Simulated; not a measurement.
The cell comes from COD entry 1522617, which wasn't checked; take it as a given geometry. It is an old determination, and later ones may differ.

Below is the log of a run of the program.

```
Pt, Pb: output.efg is read without spin–orbit coupling, which moves field gradients at and beside such atoms by some per cent and up to a factor of two; PAW files take it under magnetization.noncollinear and magnetization.spin_orbit
Engine: dft
Pseudopotentials: kind: paw
Pseudopotential: Pt, paw, valence charge 18, recommended cutoff 420 eV (normal)
Pseudopotential: Pb, paw, valence charge 14, recommended cutoff 420 eV (normal)
Functional definition: PBE
  parameter kappa = 0.804
  parameter beta = 0.06672455060314922
  exchange = pbe_x(kappa = kappa, mu = beta*pi^2/3)
  correlation = pbe_c(beta = beta)
Crystal: 4 atoms, lattice volume = 85.346 Å³
Basis set: ecut = 420 eV, 1657 PW (Γ), exchange–correlation on 60×60×80 points (8 copies of the dense FFT grid, shifted against one another)
Bands: 39, of which v1, the nominal top of the filled ones, is band 32 counted from 1 (31 counted from 0)
Symmetry: 24 space group operations
Space group: P63/mmc (ITA 194), of the structure as read, at distance tolerance 4.4e-5 Å
k-points: 48 of 486
Non-local potential: Pt, projectors of the file, l = 0: 3, l = 1: 2, l = 2: 2, l = 3: 1
Non-local potential: Pb, projectors of the file, l = 0: 2, l = 1: 2, l = 2: 2, l = 3: 2
PAW form: soft (Blöchl's): semilocal exchange-correlation on the pseudo side does not see the compensation charge
PAW one-centre angular grid: Pt, 590 points (default); XC on 64 Gauss nodes
PAW one-centre angular grid: Pb, 590 points (default); XC on 64 Gauss nodes
Initial density: superposition of atomic densities (neutral atoms: chi_scale 0, normalization atom), corrected by the library's trained network
Initial wavefunctions: pseudopotential atomic-orbital guess
Functional: x = pbe(κ = 0.804, μ = 0.2195149727645171), c = pbe(β = 0.06672455060314922)
SCF iter   1: F=—  HF=-48856.808225 eV  |F-HF|=—  |Δ(HF+E_count)|=         —  Δρ=2.52e-3  dr2=7.06e-3  ethr=1.77e-3  ⟨swp⟩=7.3  Hψ=8067  notcnv=0  defer=12
preconditioner: auto → LDOS  [metal: Δε(μ)=0.066 eV  Ē_g=13.759 eV  σ=0.050 eV  W_gap=0.30  n_scr=22 (ndim 8)  ℏωp=27.8 eV  f_vac=0.014  D(μ)=1.21/eV (n_scr^D=2)  β→1.0]
SCF iter   2: F=—  HF=-48856.808777 eV  |F-HF|=—  |Δ(HF+E_count)|=   5.52e-4  Δρ=1.61e-3  dr2=2.97e-3  ethr=1.10e-5  ⟨swp⟩=2.5  Hψ=3928  notcnv=0  defer=67
SCF iter   3: F=—  HF=-48856.808106 eV  |F-HF|=—  |Δ(HF+E_count)|=   6.71e-4  Δρ=3.71e-4  dr2=1.36e-4  ethr=4.64e-6  ⟨swp⟩=3.0  Hψ=3395  notcnv=0  defer=67
SCF iter   4: F=—  HF=-48856.808084 eV  |F-HF|=—  |Δ(HF+E_count)|=   2.13e-5  Δρ=7.09e-5  dr2=3.47e-6  ethr=2.12e-7  ⟨swp⟩=2.2  Hψ=2516  notcnv=0  defer=67
SCF iter   5: F=—  HF=-48856.808086 eV  |F-HF|=—  |Δ(HF+E_count)|=   1.46e-6  Δρ=1.28e-5  dr2=6.89e-8  ethr=5.42e-9  ⟨swp⟩=2.3  Hψ=3243  notcnv=0  defer=67
SCF iter   6: F=-48856.808086 eV  HF=-48856.808086 eV  |F-HF|=3.81e-9  |Δ(HF+E_count)|=   5.10e-8  Δρ=3.22e-6  dr2=4.91e-9  ethr=1.08e-10  ⟨swp⟩=8.5  Hψ=9603  notcnv=0
SCF 1 converged in 6 iterations: F = -48856.808086 eV  dr2 = 4.91e-9
  greatest PAW one-centre occupation: 1.000 electrons in one spin orbital (limit 2), on the Pt atom at site 1 (counted from 0), in its partial waves of l = 0
NSCF: frozen V_eff on 65 k-points
SCF converged after 6 iterations
Free energy (F): -48856.808086 eV
Harris-Foulkes:  -48856.808086 eV  (|F-HF|=3.81e-9)
Internal energy: -48856.797069 eV  (E = F + TS)
E sigma→0 (E₀):  -48856.802578 eV
Entropy (-TS):   -0.011017 eV (-2.754 meV/atom)
Fermi energy:    15.885509 eV
--- Per-component energies (eV) ---
  E_band       = -451.411092
  E_kinetic    = 1872.964053
  E_local      = -5872.715911  (includes V_loc(G=0)·N_el)
  E_nonlocal   = 1106.270433
  E_hartree    = 2291.776307
  E_xc         = -965.836741
  E_vxc        = -872.384053  (∫ρ·V_xc dr)
  E_paw        = -39733.033793  (= ΣΔE_a)
  E_vpaw       = -1269.100799  (= ΣTr[D̂ρ^β])
  E_aug_tail   = 0.000463  (compensation charges beyond the density's cutoff)
  E_ewald      = -7556.221881
  E_smearing   = -0.011017  (= −TS)
  E_closure    = -0.000000  (closes the sum)
  Σ components = -48856.808086   (vs F -48856.808086, Δ=0.00e0)
--- Forces (eV/Å), atoms counted from 1 ---
  atom   1  Pt    -0.00000000     0.00000000     0.00000000
  atom   2  Pt     0.00000000    -0.00000000     0.00000000
  atom   3  Pb     0.00000000    -0.00000000    -0.00000000
  atom   4  Pb     0.00000000    -0.00000000     0.00000000
  max |Σ_I F_I| component: 3.47e-18 eV/Å
--- Stress (GPa, compression-positive) ---
        6.969969       0.000000      -0.000000
        0.000000       6.969969       0.000000
        0.000000       0.000000      33.078220
  P = ⅓ Tr σ = 15.6727 GPa (156.727 kbar)
--- PAW observables at the nuclei: V_zz in 10²¹ V/m², potentials from the cell's mean, atoms counted from 1 ---
  atom   1  Pt V_zz =    +2.317514   η = 0.0000   by run symmetry: allowed
            electrostatic potential = -16122.210226 V   contact ρ = 12084550.060680 e/Å³
  atom   2  Pt V_zz =    +2.317514   η = 0.0000   by run symmetry: allowed
            electrostatic potential = -16122.210226 V   contact ρ = 12084550.060680 e/Å³
  atom   3  Pb V_zz =   +10.408399   η = 0.0000   by run symmetry: allowed
            electrostatic potential = -17487.639026 V   contact ρ = 16532021.314924 e/Å³
  atom   4  Pb V_zz =   +10.408399   η = 0.0000   by run symmetry: allowed
            electrostatic potential = -17487.639026 V   contact ρ = 16532021.314924 e/Å³
--- Band table (eV; the first three rows and the last of 48) ---
  k-point 0: bands = ["-81.9023", "-81.9020", "-36.2198", "-36.2198", "-36.2152", "-36.2152", "-36.1493", "-36.1361", "-2.5553", "-1.8005", "-1.8005", "-1.2466", "-1.2466", "-1.1999", "-1.1999", "-0.9711", "-0.9711", "-0.6834", "3.5698", "9.2577", "9.5675", "11.5753", "11.5753", "13.1264", "13.1264", "13.1978", "13.1978", "13.2065", "13.2065", "13.4960", "14.4771", "17.8610", "19.1796", "19.1796", "21.2537", "21.4077", "21.4077", "21.8447", "21.8447"]
  k-point 1: bands = ["-81.9023", "-81.9020", "-36.2195", "-36.2195", "-36.2155", "-36.2155", "-36.1484", "-36.1370", "-2.4311", "-1.7508", "-1.7508", "-1.2419", "-1.2419", "-1.2081", "-1.2081", "-1.0266", "-1.0266", "-0.8066", "3.7134", "7.5967", "11.2229", "11.6264", "11.6264", "12.7752", "12.7752", "13.2278", "13.2278", "13.4687", "13.5684", "13.5684", "14.8720", "17.8736", "19.1813", "19.1813", "20.5657", "20.6477", "20.6477", "22.5866", "22.5866"]
  k-point 2: bands = ["-81.9022", "-81.9021", "-36.2187", "-36.2187", "-36.2163", "-36.2163", "-36.1460", "-36.1394", "-2.0890", "-1.6129", "-1.6129", "-1.2541", "-1.2541", "-1.2285", "-1.2285", "-1.1503", "-1.1503", "-1.1472", "4.1560", "6.0768", "11.7787", "11.7787", "12.3688", "12.3688", "12.4672", "13.3537", "13.4749", "13.4749", "13.7637", "13.7637", "16.2207", "17.9425", "19.2219", "19.2219", "19.6303", "19.8790", "19.8790", "21.7578", "23.3773"]
  k-point 47: bands = ["-81.9021", "-81.9021", "-36.2187", "-36.2187", "-36.2186", "-36.2186", "-36.1422", "-36.1422", "-1.5975", "-1.5975", "-1.4497", "-1.4497", "-1.4063", "-1.4063", "-1.1827", "-1.1827", "-1.1760", "-1.1760", "6.1036", "6.1036", "10.8352", "10.8352", "12.7924", "12.7924", "12.8802", "12.8802", "13.4616", "13.4616", "13.8100", "13.8100", "14.7400", "14.7400", "14.8698", "14.8698", "20.7211", "20.7211", "24.2334", "24.2334", "24.4883"]
--- Löwdin populations: 4 sites ---
  site symbol       q [e]
     0     Pt     17.9054
     1     Pt     17.9054
     2     Pb     13.9573
     3     Pb     13.9573
  spilling = 0.004291 (of n_electrons = 64.000000)
--- Bader charges: 4 sites ---
  site symbol  charge [e]  shift [e]
     0     Pt     -0.6125     0.0000
     1     Pt     -0.6125     0.0000
     2     Pb      0.6125     0.0000
     3     Pb      0.6125     0.0000
  estimated error of the sums over rays = 7.0e-4 e
```

The cell and starting positions:

```
CELL_PARAMETERS angstrom
4.25000 0.00000 0.00000
-2.12500 3.68061 0.00000
0.00000 0.00000 5.45600
ATOMIC_POSITIONS crystal
Pt 0.33333 0.66667 0.25000
Pt 0.66667 0.33333 0.75000
Pb 0.00000 0.00000 0.00000
Pb 0.00000 0.00000 0.50000
```

Parts of the input that the log doesn't repeat:

```yaml
  band_path:
    path:
      - [0.0, 0.0, 0.0]
      - [0.5, 0.0, 0.0]
      - [0.3333333333, 0.3333333333, 0.0]
      - [0.0, 0.0, 0.0]
      - [0.0, 0.0, 0.5]
      - [0.5, 0.0, 0.5]
      - [0.3333333333, 0.3333333333, 0.5]
      - [0.0, 0.0, 0.5]
      - [0.5, 0.0, 0.5]
    npoints: 8
output:
  forces: true
  stress: true
  eigenvalues: true
  efg: { contact_densities: true }
  populations: true
  bader: true
  dos: { projected: true, de: 0.2, e_range: [-14, 8] }
```

Question: Write the input that produced this log.

Answer: 
```yaml
crystal:
  lattice:
    - [4.2500008807, 0.0, 0.0]
    - [-2.1250004404, 3.6806087288, 0.0]
    - [0.0, 0.0, 5.456]
  atoms:
    - { symbol: Pt, position: [0.3333333333, 0.6666666667, 0.25] }
    - { symbol: Pt, position: [0.6666666667, 0.3333333333, 0.75] }
    - { symbol: Pb, position: [0.0, 0.0, 0.0] }
    - { symbol: Pb, position: [0.0, 0.0, 0.5] }
kpoints:
  mp_grid: { grid: [9, 9, 6] }
  band_path:
    path:
      - [0.0, 0.0, 0.0]
      - [0.5, 0.0, 0.0]
      - [0.3333333333, 0.3333333333, 0.0]
      - [0.0, 0.0, 0.0]
      - [0.0, 0.0, 0.5]
      - [0.5, 0.0, 0.5]
      - [0.3333333333, 0.3333333333, 0.5]
      - [0.0, 0.0, 0.5]
      - [0.5, 0.0, 0.5]
    npoints: 8
scf:
  occupations: { method: fermi_dirac, width: 0.05 }
hamiltonian:
  xc: pbe
  pseudopotentials: { kind: paw }
output:
  forces: true
  stress: true
  eigenvalues: true
  efg: { contact_densities: true }
  populations: true
  bader: true
  dos: { projected: true, de: 0.2, e_range: [-14, 8] }
```
This is the input that was run; digits and keys that the log doesn't show could differ in an equivalent one.

Timing: the run behind this (4 atoms in its input) took 31 s (wall time) on one thread (processor not recorded). The program was a development build.
